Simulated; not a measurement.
**Run on MnCuO2 (C2/m) — anisotropy by the force theorem**

Theory: DFT, PBE, PAW with the program's default frozen-core files, scalar-relativistic.

Command: `dft run input.yaml --threads 2 --pin off --max-ram 6144MiB --backend cpu --events-out ev --progress --plain --runs-dir out`

```yaml
crystal:
  lattice:
    - [2.765, -1.442, 0.0]
    - [2.765, 1.442, 0.0]
    - [-1.4867050749, 0.0, 5.7075486875]
  atoms:
    - { symbol: Mn, position: [0.0, 0.0, 0.0], spin: 2.8 }
    - { symbol: Cu, position: [0.5, 0.5, 0.5] }
    - { symbol: O, position: [0.416, 0.416, 0.143] }
    - { symbol: O, position: [0.584, 0.584, 0.857] }
magnetization:
  spin_polarized: true
kpoints:
  mp_grid: { grid: [10, 10, 5] }
scf:
  occupations: { method: fermi_dirac, width: 0.1 }
  lower_state_search: "off"
hamiltonian:
  xc: pbe
  pseudopotentials: { kind: paw }
output:
  eigenvalues: false
  eigenstates:
    nscf_kmesh: { grid: [15, 15, 7] }
    top_band: c44
    magnetocrystalline_anisotropy: { directions: [[0.0, 1.0, 0.0], [1.0, 0.0, 0.0], [0.0, 0.0, 1.0]] }
```

The program prints:

```
settings of this run that can trade accuracy for cost: output.eigenvalues: false. Do not mix this run's numbers with those of runs without the same settings; the input reference describes each key
Engine: dft
Pseudopotentials: kind: paw
Pseudopotential: Mn, paw, valence charge 15, recommended cutoff 420 eV (normal), Mn.paw
Pseudopotential: Cu, paw, valence charge 19, recommended cutoff 420 eV (normal), Cu.paw
Pseudopotential: O, paw, valence charge 6, recommended cutoff 420 eV (normal), O.paw
Functional definition: PBE
  parameter kappa = 0.804
  parameter beta = 0.06672455060314922
  exchange = pbe_x(kappa = kappa, mu = beta*pi^2/3)
  correlation = pbe_c(beta = beta)
Crystal: 4 atoms, lattice volume = 45.513 Å³
Basis set: ecut = 420 eV, 883 PW (Γ)
Bands: 30, of which v1, the nominal top of the filled ones, is band 23 counted from 1 (22 counted from 0)
Symmetry: 4 space group operations
Space group: C2/m (ITA 12), of the structure as read, at distance tolerance 3.6e-5 Å
Magnetic group: BNS 12.58 (UNI 65), of the structure as read, at distance tolerance 3.6e-5 Å
k-points: 141 of 500
Non-local potential: Mn, projectors of the file, l = 0: 3, l = 1: 2, l = 2: 3, l = 3: 1
Non-local potential: Cu, projectors of the file, l = 0: 3, l = 1: 2, l = 2: 3, l = 3: 1
Non-local potential: O, projectors of the file, l = 0: 2, l = 1: 2, l = 2: 1
PAW form: soft (Blöchl's): semilocal exchange-correlation on the pseudo side does not see the compensation charge
PAW one-centre angular grid: Mn, 590 points (default); XC on 64 Gauss nodes
PAW one-centre angular grid: Cu, 590 points (default); XC on 64 Gauss nodes
PAW one-centre angular grid: O, 110 points (default); XC on 64 Gauss nodes
Initial density: superposition of atomic densities (chi_scale 0.1, normalization cell, long waves kept (reshape's long-wave potential 0.39 eV rms))
Starting moments: Σ|m| = 2.8 μB on 1 of 4 sites
Initial wavefunctions: pseudopotential atomic-orbital guess
Functional: x = pbe(κ = 0.804, μ = 0.2195149727645171), c = pbe(β = 0.06672455060314922)
SCF iter   1: F=—  HF=-11658.642598 eV  |F-HF|=—  |Δ(HF+E_count)|=         —  Δρ=1.38e-1 (↑8.01e-2 ↓1.38e-1)  dr2=2.03e1  dr2_m=5.59e-1  M=2.049 μB ∫|m|=2.116 μB  β_m=0.30  ethr=3.10e-3  ⟨swp⟩=4.9  Hψ=28487  notcnv=0
preconditioner: auto → Kerker (q_TF=auto, 2.733 Å⁻¹)  [metal: Δε(μ)=0.010 eV  Ē_g=10.228 eV  σ=0.100 eV  W_gap=0.02  n_scr=16 (ndim 8)  ℏωp=30.1 eV  f_vac=0.001  D(μ)=2.96/eV (n_scr^D=30)]
[...]
SCF iter  15: F=—  HF=-11657.257893 eV  |F-HF|=—  |Δ(HF+E_count)|=   3.69e-7  Δρ=3.69e-5 (↑3.59e-5 ↓3.69e-5)  dr2=2.04e-6  dr2_m=3.42e-9  M=3.748 μB ∫|m|=3.771 μB  β_m=0.93  ethr=3.95e-9  ⟨swp⟩=2.0  Hψ=10282  notcnv=0  defer=8
SCF iter  16: F=—  HF=-11657.257893 eV  |F-HF|=—  |Δ(HF+E_count)|=   2.78e-7  Δρ=1.01e-5 (↑9.21e-6 ↓1.01e-5)  dr2=1.15e-7  dr2_m=1.53e-9  M=3.748 μB ∫|m|=3.771 μB  β_m=0.91  ethr=3.95e-9  ⟨swp⟩=2.0  Hψ=10065  notcnv=0  defer=8
SCF iter  17: F=-11657.257893 eV  HF=-11657.257893 eV  |F-HF|=2.36e-9  |Δ(HF+E_count)|=   2.63e-9  Δρ=2.67e-6 (↑2.04e-6 ↓2.67e-6)  dr2=8.71e-9  dr2_m=1.44e-10  M=3.748 μB ∫|m|=3.771 μB  ethr=2.17e-10  ⟨swp⟩=2.3  Hψ=16722  notcnv=0
SCF 1 converged in 17 iterations: F = -11657.257893 eV  dr2 = 8.71e-9
  greatest PAW one-centre occupation: 1.002 electrons in one spin orbital (limit 2), on the Mn atom at site 0 (counted from 0), in its partial waves of l = 1
NSCF: frozen V_eff on 424 k-points
Magnetocrystalline anisotropy: 0 of 424 k-points coupled
Magnetocrystalline anisotropy: 64 of 424 k-points coupled
Magnetocrystalline anisotropy: 128 of 424 k-points coupled
Magnetocrystalline anisotropy: 192 of 424 k-points coupled
Magnetocrystalline anisotropy: 256 of 424 k-points coupled
Magnetocrystalline anisotropy: 320 of 424 k-points coupled
Magnetocrystalline anisotropy: 384 of 424 k-points coupled
Magnetocrystalline anisotropy: 424 of 424 k-points coupled
SCF converged after 17 iterations
Magnetization: 3.7482 μB (24.8741 up, 21.1259 down)
Absolute magnetization: 3.7752 μB (∫|ρ↑−ρ↓|, with the PAW one-centre terms)
Spin contamination: 0.0581 ħ² per cell (⟨S²⟩ above its minimum at these occupations)
Per-site moments (μB) at R_I (Å): [(2.8232414567363384, 0.7383638023643749), (0.025234771562344407, 0.8409518238388447), (0.08083384322005988, 0.7383638023643749), (0.08083384322006007, 0.7383638023643749)]
Free energy (F): -11657.257893 eV
Harris-Foulkes:  -11657.257893 eV  (|F-HF|=2.36e-9)
Internal energy: -11657.217277 eV  (E = F + TS)
E sigma→0 (E₀):  -11657.237585 eV
Entropy (-TS):   -0.040616 eV (-10.154 meV/atom)
Fermi energy:    11.816504 eV
--- Per-component energies (eV) ---
  E_band       = -744.803629
  E_kinetic    = 954.838215
  E_local      = -7699.988120  (includes V_loc(G=0)·N_el)
  E_nonlocal   = 738.654317
  E_hartree    = 3269.658969
  E_xc         = -348.606810
  E_vxc        = -446.481280  (∫ρ·V_xc dr)
  E_paw        = -3285.240428  (= ΣΔE_a)
  E_vpaw       = -831.157511  (= ΣTr[D̂ρ^β])
  E_aug_tail   = 0.005247  (compensation charges beyond the density's cutoff)
  E_ewald      = -5286.538666
  E_smearing   = -0.040616  (= −TS)
  E_closure    = 0.000000  (closes the sum)
  Σ components = -11657.257893   (vs F -11657.257893, Δ=0.00e0)
--- Band table (eV; the first three rows and the last of 282) ---
  k-point 0 ↑: bands = ["-100.7794", "-70.4351", "-58.2668", "-58.1411", "-58.0982", "-39.2514", "-39.2396", "-39.0099", "-9.8621", "-7.2240", "2.7308", "3.7154", "4.3317", "7.1505", "7.4034", "7.8612", "8.5854", "8.6049", "8.6812", "8.9501", "9.2262", "9.2980", "9.3691", "9.7941", "12.1127", "12.4383", "14.8557", "17.2466", "19.9182", "22.2800"]
  k-point 1 ↑: bands = ["-100.7794", "-70.4351", "-58.2668", "-58.1411", "-58.0982", "-39.2514", "-39.2396", "-39.0099", "-9.8475", "-7.2558", "2.9035", "3.7229", "4.3673", "6.5535", "7.5917", "7.7799", "8.4154", "8.5924", "8.6534", "8.9439", "9.2230", "9.4636", "9.4966", "10.0996", "12.1939", "12.4634", "14.8226", "16.9093", "19.7103", "22.8299"]
  k-point 2 ↑: bands = ["-100.7794", "-70.4351", "-58.2669", "-58.1411", "-58.0982", "-39.2514", "-39.2396", "-39.0099", "-9.8234", "-7.3076", "3.2333", "3.7353", "4.4853", "5.7704", "7.6649", "7.6890", "8.1923", "8.6011", "8.6853", "8.9110", "9.2178", "9.6036", "9.7409", "10.3812", "12.2054", "12.7847", "14.7680", "16.2379", "19.5922", "23.5554"]
  k-point 140 ↓: bands = ["-100.7573", "-66.6650", "-58.2388", "-58.1261", "-58.0823", "-35.8470", "-35.7588", "-34.9513", "-8.6626", "-7.4364", "3.5765", "4.5936", "4.9562", "6.8407", "6.9809", "7.3339", "8.3478", "9.3236", "9.5201", "9.6341", "10.3415", "12.5575", "12.7729", "13.1797", "13.3143", "14.4031", "15.5620", "16.2929", "21.2006", "21.6140"]
settings of this run that can trade accuracy for cost: output.eigenvalues: false. Do not mix this run's numbers with those of runs without the same settings; the input reference describes each key
```

magnetocrystalline_anisotropy.tsv:

```
# direction_x	direction_y	direction_z	energy_mev	energy_tetrahedra_mev	beyond_first_order_mev	atom_0_mev	atom_1_mev	atom_2_mev	atom_3_mev	spread_mev	spread_tetrahedra_mev	orbital_0_along_direction_mub	orbital_1_along_direction_mub	orbital_2_along_direction_mub	orbital_3_along_direction_mub
# format = dft-magnetocrystalline-anisotropy/3
# nscf_kmesh_grid = 15 15 7
# nscf_kmesh_shift = 0 0 0
# n_bands = 67
# occupation_method = fermi_dirac
# smearing_width_ev = 0.1
# xc_rung = gga
# a1_ang = 2.765 -1.442 0
# a2_ang = 2.765 1.442 0
# a3_ang = -1.4867 0 5.7075
# atom = 0 Mn 0 0 0
# atom = 1 Cu 0.5 0.5 0.5
# atom = 2 O 0.416 0.416 0.143
# atom = 3 O 0.584 0.584 0.857
# kernel_functional = own
# kernel_scale = 1.0891
# goldstone_residual = 0.016006
# bands_end_over_fermi_ev = 45.017
# easy_direction_run = 1
# easy_direction_tetrahedra = 1
0	1	0	0	0	7.1045e-05	0	0	0	0	0	0	-0.0011939	0.0017555	0.00080015	0.00080015
1	0	0	-0.88468	-1.0266	0.00020917	-0.8583	-0.034739	0.0025774	0.0025774	0.024757	0.086485	-0.012141	0.00083696	0.0014218	0.0014218
0	0	1	-0.5262	-0.64861	0.00024389	-0.47192	-0.04438	-0.0036367	-0.0036367	0.012467	0.12115	-0.0098948	0.00097868	0.0014539	0.0014539
```

Site moments (μB): Mn1 2.82, Cu2 0.03, O3 0.08, O4 0.08. Cell moment 3.75 μB.

The magnetic group in the log treats spin as a scalar label, without spin–orbit coupling.

The runs typed with the search for lower states off end where their start leads. The magnetic state is the one that this cell and start allow. It needn't be the compound's measured order, which may need a larger cell or be absent.

It took 100 s on 2 threads of Arm Neoverse V2 (shared host), peak memory 1.4 GiB.
